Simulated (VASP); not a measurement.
# BAs (P1) in VASP: notebook

Runs on BAs. Level: PBE. Tasks: core levels, phonons.

Everything below comes from runs of VASP 6.6.1. Logs are shortened: lines on timing, memory, paths and dates and some standing lists are left out, and cuts for length are marked.

## 1. The cell of the first run

The typed cell holds 2 atoms: a = 3.489 Å, b = 3.414 Å, c = 3.316 Å, α = 59.86°, β = 56.62°, γ = 54.93°.

## 2. Core levels, PBE

INCAR

```
SYSTEM = BAs
PREC = Accurate
ENCUT = 520
EDIFF = 1E-7
ISMEAR = 0
SIGMA = 0.02
LREAL = .FALSE.
LASPH = .TRUE.
NELM = 60
ALGO = Normal
ISIF = 2
LWAVE = .FALSE.
LCHARG = .FALSE.
GGA = PE
ICORELEVEL = 1
```

KPOINTS

```
Automatic mesh
0
G
  10 10 10
  0 0 0
```

POSCAR

```
BAs
1.0
    0.1101138900      2.4164211600      2.5149654300
    2.2863706500      0.0913426500      2.5337366700
    2.2675759600      2.4163977200      0.1101373300
B As
1 1
Direct
    0.0160052000      0.9842812400      0.9812107100
    0.7339948000      0.7657187600      0.7687892900
```

Potentials or basis: VASP PAW PBE potentials, release 64 (B, As).

On the command line:

```
$ cat potpaw_PBE.64/B/POTCAR potpaw_PBE.64/As/POTCAR > POTCAR
$ mpirun -np 1 vasp_std > vasp.out
```

OUTCAR:

```text
SYSTEM = BAs
   PREC = Accurate
   ENCUT = 520
   EDIFF = 1E-7
   ISMEAR = 0
   LREAL = .FALSE.
   LASPH = .TRUE.
   NELM = 60
   ISIF = 2
   GGA = PE

 ion  position               nearest neighbor table
   1  0.016  0.984  0.981-   2 1.94   2 2.04   2 2.10   2 2.11
   2  0.734  0.766  0.769-   1 1.94   1 2.04   1 2.10   1 2.11

  Warning from LATTYP: Got some problem with cell dimensions!
  Tried to take original basis but could not verify dimensions!
  LATTYP: Found a triclinic cell.
 ALAT       =     3.1847191277
 B/A-ratio  =     1.4893732832
 C/A-ratio  =     1.0144582946
 COS(alpha) =     0.0014886946
 COS(beta)  =     0.4519456647
 COS(gamma) =     0.7165329235

  Lattice vectors:

 A1 = (   2.1762567600,  -2.3250785100,   0.0187712400)
 A2 = (  -0.0913192000,  -4.7414762300,  -0.0913660900)
 A3 = (   2.1574620700,  -0.0000234400,  -2.4048281000)

Analysis of symmetry for initial positions (statically):
=====================================================================
 Subroutine PRICEL returns:
 Original cell was already a primitive cell.

 Routine SETGRP: Setting up the symmetry group for a
 triclinic supercell.

 Subroutine GETGRP returns: Found  1 space group operations
 (whereof  1 operations were pure point group operations)
 out of a pool of  2 trial point group operations.

The static configuration has the point symmetry C_1 .

Analysis of symmetry for dynamics (positions and initial velocities):
=====================================================================
 Subroutine PRICEL returns:
 Original cell was already a primitive cell.

 Routine SETGRP: Setting up the symmetry group for a
 triclinic supercell.

 Subroutine GETGRP returns: Found  1 space group operations
 (whereof  1 operations were pure point group operations)
 out of a pool of  2 trial point group operations.

The dynamic configuration has the point symmetry C_1 .

 Subroutine INISYM returns: Found  1 space group operations
 (whereof  1 operations are pure point group operations),
 and found     1 'primitive' translations

----------------------------------------------------------------------------------------

                                     Primitive cell

  volume of cell :      25.9756

  direct lattice vectors                    reciprocal lattice vectors
     0.110113890  2.416421160  2.514965430    -0.235315594  0.211492063  0.204717574
     2.286370650  0.091342650  2.533736670     0.223710968 -0.219080806  0.200701690
     2.267575960  2.416397720  0.110137330     0.226861342  0.210626555 -0.212306317

  length of vectors
     3.489450874  3.414038040  3.315570676     0.376844273  0.371919568  0.375371264

  position of ions in fractional coordinates (direct lattice)
     0.016005200  0.984281240  0.981210710
     0.733994800  0.765718760  0.768789290

  ion indices of the primitive-cell ions
   primitive index   ion index
                 1           1
                 2           2

----------------------------------------------------------------------------------------

 KPOINTS: Automatic mesh

Automatic generation of k-mesh.
 Grid dimensions read from file:
 generate k-points for:   10   10   10

 Generating k-lattice:

  Cartesian coordinates                     Fractional coordinates (reciprocal lattice)
    -0.023531559  0.021149206  0.020471757     0.100000000 -0.000000000 -0.000000000
     0.022371097 -0.021908081  0.020070169     0.000000000  0.100000000 -0.000000000
     0.022686134  0.021062655 -0.021230632     0.000000000  0.000000000  0.100000000

  Length of vectors
     0.037684427  0.037191957  0.037537126

  Shift w.r.t. Gamma in fractional coordinates (k-lattice)
     0.000000000  0.000000000  0.000000000

 Subroutine IBZKPT returns following result:
 ===========================================

 Found    504 irreducible k-points:

 Following reciprocal coordinates:
            Coordinates               Weight
  0.000000  0.000000  0.000000      1.000000
  0.100000 -0.000000 -0.000000      2.000000
  0.200000 -0.000000 -0.000000      2.000000
  0.300000  0.000000 -0.000000      2.000000
  0.400000  0.000000  0.000000      2.000000
  0.500000  0.000000  0.000000      1.000000
[... 16 lines left out ...]
 -0.400000  0.200000  0.000000      2.000000
 -0.300000  0.200000  0.000000      2.000000
 [... further k-points ...]
   k-points           NKPTS =    504   k-points in BZ     NKDIM =    504   number of bands    NBANDS=      8
   number of dos      NEDOS =    301   number of ions     NIONS =      2
   total plane-waves  NPLWV =  21952
   dimension x,y,z NGX =    28 NGY =   28 NGZ =   28
   dimension x,y,z NGXF=    56 NGYF=   56 NGZF=   56
   ions per type =               1   1
   NGX,Y,Z   is equivalent  to a cutoff of  13.34, 13.63, 14.04 a.u.
   NGXF,Y,Z  is equivalent  to a cutoff of  26.68, 27.27, 28.08 a.u.
 SYSTEM =  BAs
   PREC   = accura    normal or accurate (medium, high low for compatibility)
   ISTART =      0    job   : 0-new  1-cont  2-samecut
   ICHARG =      2    charge: 1-file 2-atom 10-const
   ISPIN  =      1    spin polarized calculation?
   LNONCOLLINEAR =      F non collinear calculations
   LSORBIT =      F    spin-orbit coupling
   LASPH  =      T    aspherical Exc in radial PAW
   ENCUT  =  520.0 eV  38.22 Ry    6.18 a.u.   6.49  6.35  6.16*2*pi/ulx,y,z
   NELM   =     60;   NELMIN=  2; NELMDL= -5     # of ELM steps
   EDIFF  = 0.1E-06   stopping-criterion for ELM
   LREAL  =      F    real-space projection
   EDIFFG = 0.1E-05   stopping-criterion for IOM
   NSW    =      0    number of steps for IOM
   IBRION =     -1    ionic relax: 0-MD 1-quasi-New 2-CG
   NFREE  =      0    steps in history (QN), initial steepest desc. (CG)
   ISIF   =      2    stress and relaxation
   ISYM   =      2    0-nonsym 1-usesym 2-fastsym
   POTIM  = 0.5000    time-step for ionic-motion
   TEBEG  =    0.0;   TEEND  =   0.0 temperature during run
   PSTRESS=    0.0 pullay stress
   NELECT =       8.0000    total number of electrons
   NUPDOWN=      -1.0000    fix difference up-down
   EMIN   =  10.00;   EMAX   =-10.00  energy-range for DOS
   EFERMI =   0.00;   METHOD = LEGACY
   ISMEAR =     0;   SIGMA  =   0.02  broadening in eV -4-tet -1-fermi 0-gaus
   EFERMI_NEDOS =   21; number of points for ismear=-14 and -15
   IALGO  =     38    algorithm
   IMIX   =      4    mixing-type and parameters
     AMIX     =   0.40;   BMIX     =  1.00
     AMIX_MAG =   1.60;   BMIX_MAG =  1.00
  volume/ion in A,a.u.               =      12.99        87.65
  Fermi-wavevector in a.u.,A,eV,Ry     =   1.105562  2.089210 16.629961  1.222268
  Thomas-Fermi vector in A             =   2.242051
   LORBIT       =      0    0 simple, 1 ext, 2 COOP (PROOUT), +10 PAW based schemes
   GGA     = PE    functional components
   LHFCALC =     F    Hartree Fock is set to
   AEXX    =    0.0000 exact exchange contribution
   IVDW    =     0    specifies the selected vdW correction
   LEPSILON=     F    determine dielectric tensor
   LRPA    =     F    only Hartree local field effects (RPA)
 non-spin polarized calculation
 Gauss-broadening in eV      SIGMA  =   0.02
  energy-cutoff  :      520.00
  volume of cell :       25.98
 maximum number of plane-waves:       713
 NGX is ok and might be reduce to    28
   NGX = 13   NGY = 13   NGZ = 13

 number of electron       8.0000000 magnetization

 Free energy of the ion-electron system (eV)
  ---------------------------------------------------
  ext. energy  EPLUGINS =         0.00000000
  ---------------------------------------------------
  free energy    TOTEN  =       -11.01554755 eV

  energy without entropy =      -11.01550395  energy(sigma->0) =      -11.01552575

 the core state eigenenergies are
   1-  1s   -167.0534
   2-  1s -11705.6321  2s  -1474.2544  2p  -1291.0701  3s   -178.4568  3p   -121.8434
       3d    -28.8893

 E-fermi :   6.9766     XC(G=0): -10.8213

 val. band max:        6.9661319632   @ k =   0.1000  -0.0000  -0.0000
 cond. band min:       7.0546083800   @ k =   0.0000   0.1000   0.0000
 fundamental gap:      0.0884764168
 Fermi energy:         6.9766478520

 k-point     1 :       0.0000    0.0000    0.0000
  band No.  band energies     occupation
      1      -9.1869      2.00000
      2       5.2690      2.00000
      3       7.2975      0.00000
      4       7.5183      0.00000
      5       9.1823      0.00000
      6       9.8058      0.00000
      7      10.7511      0.00000
      8      12.3768      0.00000

 k-point     2 :       0.1000   -0.0000   -0.0000
  band No.  band energies     occupation
      1      -9.0042      2.00000
      2       4.6088      2.00000
      3       6.4819      2.00000
      4       6.9661      1.54287
      5       9.6167      0.00000
      6      10.2011      0.00000
      7      10.6242      0.00000
      8      13.3195      0.00000

 k-point     3 :       0.2000   -0.0000   -0.0000
  band No.  band energies     occupation
      1      -8.4620      2.00000
      2       2.6884      2.00000
      3       5.5521      2.00000
      4       6.1001      2.00000
      5       9.8170      0.00000
      6      10.7187      0.00000
      7      11.0576      0.00000
      8      14.7722      0.00000
[... 232 lines left out ...]
 k-point    25 :      -0.2000    0.2000    0.0000
  band No.  band energies     occupation
      1      -7.2460      2.00000
      2       0.8644      2.00000
      3       2.1959      2.00000
      4       5.6748      2.00000
      5      10.6808      0.00000
      6      11.1689      0.00000
      7      12.3692      0.00000
      8      14.0999      0.00000

 k-point    26 :      -0.1000    0.2000    0.0000
  band No.  band energies     occupation
      1      -8.0345      2.00000
      2       2.1492      2.00000
      3       3.6295      2.00000
      4       6.2973      2.00000
      5       9.7389      0.00000
      6      10.9339      0.00000
      7      11.9757      0.00000
      8      14.1491      0.00000

 k-point    27 :       0.0000    0.3000    0.0000
  band No.  band energies     occupation

------------------------ aborting loop because EDIFF is reached ----------------------------------------

  FORCE on cell =-STRESS in cart. coord.  units (eV):
  Direction    XX          YY          ZZ          XY          YZ          ZX
  --------------------------------------------------------------------------------------
  -------------------------------------------------------------------------------------
  Total        3.1168190      2.0989529      0.4104445     -1.5016465      0.6594480     -1.7251980
  in kB      192.2459427    129.4637812     25.3162873    -92.6218195     40.6748671   -106.4105133
  external PRESSURE =     115.6753371 kB  Pullay stress =       0.0000000 kB

 VOLUME and BASIS-vectors are now :
 -----------------------------------------------------------------------------
  energy-cutoff  :      520.00
  volume of cell :       25.98
      direct lattice vectors                 reciprocal lattice vectors
     0.110113890  2.416421160  2.514965430    -0.235315594  0.211492063  0.204717574
     2.286370650  0.091342650  2.533736670     0.223710968 -0.219080806  0.200701690
     2.267575960  2.416397720  0.110137330     0.226861342  0.210626555 -0.212306317

 POSITION                                       TOTAL-FORCE (eV/Angst)
 -----------------------------------------------------------------------------------
      4.47716      2.49958      2.64223         2.243852     -0.365626     -0.473959
      3.57483      3.70128      3.87077        -2.243852      0.365626      0.473959
 -----------------------------------------------------------------------------------
    total drift:                               -0.000221     -0.000137     -0.000201

  FREE ENERGIE OF THE ION-ELECTRON SYSTEM (eV)
  ---------------------------------------------------
  free  energy   TOTEN  =       -11.0155475499 eV

  energy  without entropy=      -11.0155039519  energy(sigma->0) =      -11.01552575
```

Wall time 73 s (1 thread of Intel Xeon Platinum 8488C (Sapphire Rapids), shared host); peak memory 0.25 GiB.

What came out:

```
Free energy            : -11.0155 eV
Pressure               : 11.6 GPa
Largest force          : 2.322 eV/Å
Band gap on the k mesh : none (metal or under the smearing width)
```

Forces in eV/Å, atoms in the order of the input:
```
B    2.244 -0.366 -0.474
As  -2.244  0.366  0.474
```

Stress tensor (GPa, compression positive):
```
 19.22  -9.26 -10.64
 -9.26  12.95   4.07
-10.64   4.07   2.53
```

Core levels (eV, on the scale of the bands):
```
atom                                                               levels
 1 B                                                            1s -167.1
2 As  1s -11705.6, 2s -1474.3, 2p -1291.1, 3s -178.5, 3p -121.8, 3d -28.9
```

Caveat: forces of over 1 eV/Å show positions far from the minimum, so gaps and moduli don't describe the material at rest.

## 3. Phonons, PBE

POSCAR is that of step 2.

INCAR.step1

```
PREC = Accurate
ENCUT = 600
EDIFF = 1E-8
ISMEAR = 0
SIGMA = 0.02
LREAL = F
LASPH = T
NELM = 80
ALGO = Fast
ISIF = 3
LWAVE = F
LCHARG = F
GGA = PE
IBRION = 2
NSW = 40
EDIFFG = -0.002
```

INCAR.step2

```
PREC = Accurate
ENCUT = 600
EDIFF = 1E-8
ISMEAR = 0
SIGMA = 0.02
LREAL = F
LASPH = T
NELM = 80
ALGO = Fast
ISIF = 2
LWAVE = F
LCHARG = F
GGA = PE
IBRION = 8
NSW = 1
```

KPOINTS

```
regular mesh
0
Gamma
  7 7 7
```

Potentials or basis: VASP PAW PBE potentials, release 64 (B, As).

On the command line:

```
$ cat potpaw_PBE.64/B/POTCAR potpaw_PBE.64/As/POTCAR > POTCAR
$ cp INCAR.step1 INCAR
$ mpirun -np 1 vasp_std > vasp.out
$ cp CONTCAR POSCAR
$ cp INCAR.step2 INCAR
$ mpirun -np 1 vasp_std > vasp.out
```

OUTCAR:

```text
PREC = Accurate
   ENCUT = 600
   EDIFF = 1E-8
   ISMEAR = 0
   LREAL = F
   LASPH = T
   NELM = 80
   ISIF = 2
   GGA = PE
   IBRION = 8
   NSW = 1

 ion  position               nearest neighbor table
   1  1.000  0.000  1.000-   2 2.09   2 2.09   2 2.09   2 2.09
   2  0.750  0.750  0.750-   1 2.09   1 2.09   1 2.09   1 2.09

  LATTYP: Found a base centered monoclinic cell.
 ALAT       =    14.8446857083
 B/A-ratio  =     0.2294317538
 C/A-ratio  =     0.3244324624
 COS(beta)  =    -0.9733229345

  Lattice vectors:
[... 537 lines left out ...]
               1X          1Y          1Z          2X          2Y          2Z
  1X   -16.066354   -0.000982    0.003531   16.066354    0.000982   -0.003531
  1Y    -0.001967  -16.062814    0.002299    0.001967   16.062814   -0.002299
  1Z     0.003162    0.002015  -16.069067   -0.003162   -0.002015   16.069067
  2X    16.062790    0.000813   -0.004009  -16.062790   -0.000813    0.004009
  2Y     0.000382   16.060876   -0.002698   -0.000382  -16.060876    0.002698
  2Z    -0.003754   -0.002326   16.065469    0.003754    0.002326  -16.065469

 Eigenvectors and eigenvalues of the dynamical matrix
 ----------------------------------------------------

   1 f  =   20.390017 THz   128.114256 2PiTHz  680.137762 cm-1    84.326297 meV
             X         Y         Z           dx          dy          dz
      2.400460  4.820492  2.409086    -0.502323   -0.255794    0.745762
      3.604247  3.618241  3.615376     0.190797    0.097155   -0.283261
[... 21 lines left out ...]
   6 f/i=    0.000946 THz     0.005944 2PiTHz    0.031556 cm-1     0.003912 meV
             X         Y         Z           dx          dy          dz
      2.400460  4.820492  2.409086    -0.243600   -0.154223   -0.207231
      3.604247  3.618241  3.615376    -0.641384   -0.406028   -0.545617

--------------------------------------------------------------------------------------------------------

 ELASTIC MODULI CONTR FROM IONIC RELAXATION (kBar)
 Direction    XX          YY          ZZ          XY          YZ          ZX
 --------------------------------------------------------------------------------
 XX          -0.0013      0.0006      0.0007      0.2729      0.0284      0.3318
 YY           0.0006     -0.0014      0.0006     -0.3960     -0.1807      0.1004
 ZZ           0.0007      0.0006     -0.0013      0.0547      0.1834     -0.3863
 XY           0.2729     -0.3960      0.0547   -145.3954      0.1394      0.0916
 YZ           0.0284     -0.1807      0.1834      0.1394   -145.3863      0.1241
 ZX           0.3318      0.1004     -0.3863      0.0916      0.1241   -145.3021
 --------------------------------------------------------------------------------
```

Wall time 7.9 min (1 thread of Intel Xeon Platinum 8488C (Sapphire Rapids), shared host); peak memory 0.26 GiB.

What came out:

```
Relaxed volume                                          : 13.97 Å³/atom
Relaxed cell                                            : a = 3.406 Å, b = 3.406 Å, c = 3.406 Å, α = 60.00°, β = 59.99°, γ = 60.00°
Space group after relaxing (to 0.05 Å)                  : F-43m (No. 216)
Highest phonon frequency at Γ, LO-TO splitting left out : 680 cm⁻¹
```

The path:
```tsv
step	energy change (eV)	largest force (eV/Å)	pressure (GPa)	volume (Å³)
1	0.0000	2.2914	11.50	25.98
2	-0.1855	1.3257	-4.00	29.52
3	-0.2952	0.6880	-0.14	28.02
4	-0.3823	0.2651	-2.75	28.56
5	-0.3825	0.2689	-2.83	28.58
6	-0.3918	0.1940	1.42	27.65
7	-0.3941	0.0574	0.04	27.92
8	-0.3948	0.0161	0.13	27.91
9	-0.3948	0.0189	0.14	27.90
10	-0.3948	0.0076	-0.06	27.95
11	-0.3948	0.0016	0.00	27.93
```

Final structure:
```
B As
1.0
    -0.00522    2.40960    2.40714
     2.40519    0.00369    2.41131
     2.40569    2.41095    0.00199
B As
1 1
Direct
  0.99998 0.00000 0.00000
  0.75002 0.75000 0.75000
```

Phonon frequencies in cm⁻¹ (negative: imaginary):
| q point | frequencies |
| --- | --- |
| (0.000, 0.000, 0.000) | 0 0 0 680 680 680 |
